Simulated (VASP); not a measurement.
# ZrS in VASP: further runs, part 3 of 3

VASP 6.6.1. The steps go on from the part before.

## (6) Single point, PBEsol+U

Contents of INCAR:

```
ALGO = Normal ; DIPOL = 0.5 0.5 0.500
EDIFF = 1E-6 ; ENCUT = 520
GGA = PS ; IDIPOL = 3
ISIF = 2 ; ISMEAR = -1
LASPH = True ; LCHARG = False
LDAU = True ; LDAUJ = 0 0
LDAUL = -1 2 ; LDAUPRINT = 1
LDAUTYPE = 2 ; LDAUU = 0 5
LDIPOL = True ; LMAXMIX = 4
LREAL = False ; LWAVE = False
NBANDS = 46 ; NELM = 60
PREC = Accurate ; SIGMA = 0.05
```

Contents of KPOINTS:

```
k-points
0
Gamma
  6 6 1
```

Contents of POSCAR:

```
ZrS
1.0
    3.5500000000      0.0000000000      0.0000000000
    0.0000000000      3.5500000000      0.0000000000
    0.0000000000      0.0000000000     25.2222000000
S Zr
4 4
Direct
    0.0000000000      0.5000000000      0.2973570902
    0.5000000000      0.0000000000      0.4524664779
    0.0000000000      0.5000000000      0.5475335221
    0.5000000000      0.0000000000      0.7026429098
    0.5000000000      0.0000000000      0.3273782620
    0.0000000000      0.5000000000      0.4224453061
    0.5000000000      0.0000000000      0.5775546939
    0.0000000000      0.5000000000      0.6726217380
```

Potentials or basis: VASP PAW PBE potentials, release 64 (S, Zr_sv).

Launch:

```bash
cat potpaw_PBE.64/S/POTCAR potpaw_PBE.64/Zr_sv/POTCAR > POTCAR
mpirun -np 1 vasp_std > vasp.out
```

OUTCAR:

```text
EDIFF = 1E-6
   ENCUT = 520
   GGA = PS
   ISIF = 2
   ISMEAR = -1
   LASPH = True
   LREAL = False
   NELM = 60
   PREC = Accurate

 ion  position               nearest neighbor table
   1  0.000  0.500  0.297-   5 2.62   5 2.62   5 2.62   5 2.62   6 3.15
   2  0.500  0.000  0.452-   6 2.62   6 2.62   6 2.62   6 2.62   5 3.15   7 3.16
   3  0.000  0.500  0.548-   7 2.62   7 2.62   7 2.62   7 2.62   8 3.15   6 3.16
   4  0.500  0.000  0.703-   8 2.62   8 2.62   8 2.62   8 2.62   7 3.15
   5  0.500  0.000  0.327-   1 2.62   1 2.62   1 2.62   1 2.62   2 3.15   6 3.47   6 3.47   6 3.47
                             6 3.47
   6  0.000  0.500  0.422-   2 2.62   2 2.62   2 2.62   2 2.62   1 3.15   3 3.16   5 3.47   5 3.47
                             5 3.47   5 3.47
   7  0.500  0.000  0.578-   3 2.62   3 2.62   3 2.62   3 2.62   4 3.15   2 3.16   8 3.47   8 3.47
                             8 3.47   8 3.47
   8  0.000  0.500  0.673-   4 2.62   4 2.62   4 2.62   4 2.62   3 3.15   7 3.47   7 3.47   7 3.47
                             7 3.47

  LATTYP: Found a simple tetragonal cell.
 ALAT       =     3.5500000000
 C/A-ratio  =     7.1048450704

  Lattice vectors:

 A1 = (   3.5500000000,   0.0000000000,   0.0000000000)
 A2 = (   0.0000000000,   3.5500000000,   0.0000000000)
 A3 = (   0.0000000000,   0.0000000000,  25.2222000000)

Analysis of symmetry for initial positions (statically):
=====================================================================
 Subroutine PRICEL returns:
 Original cell was already a primitive cell.

 Routine SETGRP: Setting up the symmetry group for a
 simple tetragonal supercell.

 Subroutine GETGRP returns: Found 16 space group operations
 (whereof  8 operations were pure point group operations)
 out of a pool of 16 trial point group operations.

The static configuration has the point symmetry D_2d.
 The point group associated with its full space group is D_4h.

Analysis of symmetry for dynamics (positions and initial velocities):
=====================================================================
 Subroutine PRICEL returns:
 Original cell was already a primitive cell.

 Routine SETGRP: Setting up the symmetry group for a
 simple tetragonal supercell.

 Subroutine GETGRP returns: Found 16 space group operations
 (whereof  8 operations were pure point group operations)
 out of a pool of 16 trial point group operations.

The dynamic configuration has the point symmetry D_2d.
 The point group associated with its full space group is D_4h.

 Subroutine INISYM returns: Found 16 space group operations
 (whereof  8 operations are pure point group operations),
 and found     1 'primitive' translations

----------------------------------------------------------------------------------------

                                     Primitive cell

  volume of cell :     317.8628

  direct lattice vectors                    reciprocal lattice vectors
     3.550000000  0.000000000  0.000000000     0.281690141  0.000000000  0.000000000
     0.000000000  3.550000000  0.000000000     0.000000000  0.281690141  0.000000000
[... 107 lines left out ...]
 LDA+U is selected, type is set to LDAUTYPE =  2
   angular momentum for each species LDAUL =    -1    2
   U (eV)           for each species LDAUU =   0.0  5.0
   J (eV)           for each species LDAUJ =   0.0  0.0
   GGA     = PS    functional components
   LHFCALC =     F    Hartree Fock is set to
   AEXX    =    0.0000 exact exchange contribution
   IVDW    =     0    specifies the selected vdW correction
   LEPSILON=     F    determine dielectric tensor
   LRPA    =     F    only Hartree local field effects (RPA)
 non-spin polarized calculation
  energy-cutoff  :      520.00
  volume of cell :      317.86
 maximum number of plane-waves:      8621
 NGX is ok and might be reduce to    28
   NGX = 13   NGY = 13   NGZ = 93

 dipolmoment           0.000000      0.000000     -0.000000 electrons x Angstroem

atom =   5  type =  2  l = 2

 onsite density matrix

spin component  1
[... 116 lines left out ...]
  o =  0.0830  v =  0.0000 -0.0000 -1.0000 -0.0000  0.0000  0.0000  0.0000  0.0000  0.0000  0.0000      0.0000  0.0000  0.0000  0.0000  0.0000  0.0000  0.0000  0.0000  0.0000  0.0000
  o =  0.0830  v =  0.0000  0.0000  0.0000  0.0000  0.0000  0.0000 -0.0000 -1.0000 -0.0000  0.0000      0.0000  0.0000  0.0000  0.0000  0.0000  0.0000  0.0000  0.0000  0.0000  0.0000
  o =  0.1273  v =  1.0000  0.0000  0.0000  0.0000  0.0000  0.0000  0.0000  0.0000  0.0000  0.0000      0.0000  0.0000  0.0000  0.0000  0.0000  0.0000  0.0000  0.0000  0.0000  0.0000
  o =  0.1273  v =  0.0000  0.0000  0.0000  0.0000  0.0000  1.0000  0.0000  0.0000  0.0000  0.0000      0.0000  0.0000  0.0000  0.0000  0.0000  0.0000  0.0000  0.0000  0.0000  0.0000
  o =  0.1525  v =  0.0000 -0.0000  0.0000 -0.0000  1.0000  0.0000  0.0000  0.0000  0.0000  0.0000      0.0000  0.0000  0.0000  0.0000  0.0000  0.0000  0.0000  0.0000  0.0000  0.0000
  o =  0.1525  v =  0.0000  0.0000  0.0000  0.0000  0.0000  0.0000 -0.0000  0.0000 -0.0000  1.0000      0.0000  0.0000  0.0000  0.0000  0.0000  0.0000  0.0000  0.0000  0.0000  0.0000
  o =  0.1649  v =  0.0000 -0.9624 -0.0000  0.2716 -0.0000  0.0000  0.0000  0.0000  0.0000  0.0000      0.0000  0.0000  0.0000  0.0000  0.0000  0.0000  0.0000  0.0000  0.0000  0.0000
  o =  0.1649  v =  0.0000  0.0000  0.0000  0.0000  0.0000  0.0000 -0.9624 -0.0000  0.2716 -0.0000      0.0000  0.0000  0.0000  0.0000  0.0000  0.0000  0.0000  0.0000  0.0000  0.0000
  o =  0.1649  v =  0.0000  0.2716 -0.0000  0.9624  0.0000  0.0000  0.0000  0.0000  0.0000  0.0000      0.0000  0.0000  0.0000  0.0000  0.0000  0.0000  0.0000  0.0000  0.0000  0.0000
  o =  0.1649  v =  0.0000  0.0000  0.0000  0.0000  0.0000  0.0000  0.2716 -0.0000  0.9624  0.0000      0.0000  0.0000  0.0000  0.0000  0.0000  0.0000  0.0000  0.0000  0.0000  0.0000

 number of electron      71.9999993 magnetization

 dipolmoment           0.000000      0.000000      0.000000 electrons x Angstroem

 Free energy of the ion-electron system (eV)
  ---------------------------------------------------
  ext. energy  EPLUGINS =         0.00000000
  ---------------------------------------------------
  free energy    TOTEN  =       -52.06866323 eV

  energy without entropy =      -52.04269209  energy(sigma->0) =      -52.05567766

 E-fermi :   3.0678     XC(G=0):  -6.0607

 val. band max:        2.9031095002   @ k =   0.5000   0.0000   0.0000
 cond. band min:       3.1245928709   @ k =   0.1667   0.1667   0.0000
 fundamental gap:      0.2214833708
 Fermi energy:         3.0678108805

 k-point     1 :       0.0000    0.0000    0.0000
  band No.  band energies     occupation
      1     -48.1294      2.00000
      2     -48.1294      2.00000
      3     -48.0052      2.00000
      4     -48.0046      2.00000
      5     -26.2080      2.00000
      6     -26.2050      2.00000
[... 479 lines left out ...]
     45       6.4177      0.00000
     46       6.4726      0.00000

------------------------ aborting loop because EDIFF is reached ----------------------------------------

 vacuum level on the upper side and lower side of the slab       (xc-potential included)        -0.170        -0.170

  FORCE on cell =-STRESS in cart. coord.  units (eV):
  Direction    XX          YY          ZZ          XY          YZ          ZX
  --------------------------------------------------------------------------------------
  -------------------------------------------------------------------------------------
  Total       -3.7578615     -3.7578615     -4.2885141     -0.0000000      0.0000000      0.0000000
  in kB      -18.9413826    -18.9413826    -21.6161207     -0.0000000      0.0000000      0.0000000
  external PRESSURE =     -19.8329620 kB  Pullay stress =       0.0000000 kB

 VOLUME and BASIS-vectors are now :
 -----------------------------------------------------------------------------
  energy-cutoff  :      520.00
  volume of cell :      317.86
      direct lattice vectors                 reciprocal lattice vectors
     3.550000000  0.000000000  0.000000000     0.281690141  0.000000000  0.000000000
     0.000000000  3.550000000  0.000000000     0.000000000  0.281690141  0.000000000
     0.000000000  0.000000000 25.222200000     0.000000000  0.000000000  0.039647612

 POSITION                                       TOTAL-FORCE (eV/Angst)
 -----------------------------------------------------------------------------------
      0.00000      1.77500      7.50000         0.000000      0.000000     -0.523719
      1.77500      0.00000     11.41220         0.000000     -0.000000      0.789996
      0.00000      1.77500     13.81000         0.000000      0.000000     -0.789996
      1.77500      0.00000     17.72220        -0.000000      0.000000      0.523719
      1.77500      0.00000      8.25720         0.000000      0.000000      1.191406
      0.00000      1.77500     10.65500         0.000000      0.000000     -0.688205
      1.77500      0.00000     14.56720         0.000000     -0.000000      0.688205
      0.00000      1.77500     16.96500         0.000000     -0.000000     -1.191406
 -----------------------------------------------------------------------------------
    total drift:                                0.000000      0.000000      0.000000

  FREE ENERGIE OF THE ION-ELECTRON SYSTEM (eV)
  ---------------------------------------------------
  free  energy   TOTEN  =       -52.0686632343 eV

  energy  without entropy=      -52.0426920929  energy(sigma->0) =      -52.05567766

 vacuum level on the upper side and lower side of the slab         6.486         6.486
```

Run time: 6.2 min. Hardware: 1 thread of Intel Xeon Platinum 8375C at 2.90GHz (Ice Lake), shared host; peak memory 0.4 GiB.

What came out:

```
Free energy            : -52.0687 eV
Largest force          : 1.191 eV/Å
Band gap on the k mesh : none (metal or under the smearing width)
```

Forces in eV/Å, atoms in the order of the input:
```
S    0.000  0.000 -0.524
S    0.000  0.000  0.790
S    0.000  0.000 -0.790
S    0.000  0.000  0.524
Zr   0.000  0.000  1.191
Zr   0.000  0.000 -0.688
Zr   0.000  0.000  0.688
Zr   0.000  0.000 -1.191
```

Eigenvalues of the final occupation matrices:
| site | spin | trace | eigenvalues |
| --- | --- | --- | --- |
| site 5 d | 1 | 0.69 | 0.08 0.13 0.15 0.16 0.16 |
| site 5 d | 2 | 0.69 | 0.08 0.13 0.15 0.16 0.16 |
| site 6 d | 1 | 0.69 | 0.09 0.13 0.15 0.17 0.17 |
| site 6 d | 2 | 0.69 | 0.09 0.13 0.15 0.17 0.17 |
| site 7 d | 1 | 0.69 | 0.09 0.13 0.15 0.17 0.17 |
| site 7 d | 2 | 0.69 | 0.09 0.13 0.15 0.17 0.17 |
| site 8 d | 1 | 0.69 | 0.08 0.13 0.15 0.16 0.16 |
| site 8 d | 2 | 0.69 | 0.08 0.13 0.15 0.16 0.16 |

Caveat: the PAW data sets were made with another functional, which shifts forces and pressure a little; U without spin polarisation on a metal has little footing.

## (7) Overview

| level | U | gap on the mesh (eV) | largest force (eV/Å) |
| --- | --- | --- | --- |
| PBEsol | - | none | 0.95 |
| PBEsol+U | Zr d U = 2 eV | none | 1.06 |
| PBEsol+U | Zr d U = 3 eV | none | 1.11 |
| PBEsol+U | Zr d U = 4 eV | none | 1.15 |
| PBEsol+U | Zr d U = 5 eV | none | 1.19 |

Alike in all rows: task single point; potentials or basis VASP PAW PBE potentials, release 64 (S, Zr_sv); no spin polarisation; cell as given; k mesh 6 × 6 × 1; cutoff (eV) 520; smearing fermi-dirac 0.05 eV.

Every run on the cell as given and a fine mesh finds a metal.

Caveats: the PAW data sets were made with another functional, which shifts forces and pressure a little; U without spin polarisation on a metal has little footing (some runs).

Total energies depend on the potentials used, so only differences within one code and one set of settings carry meaning.
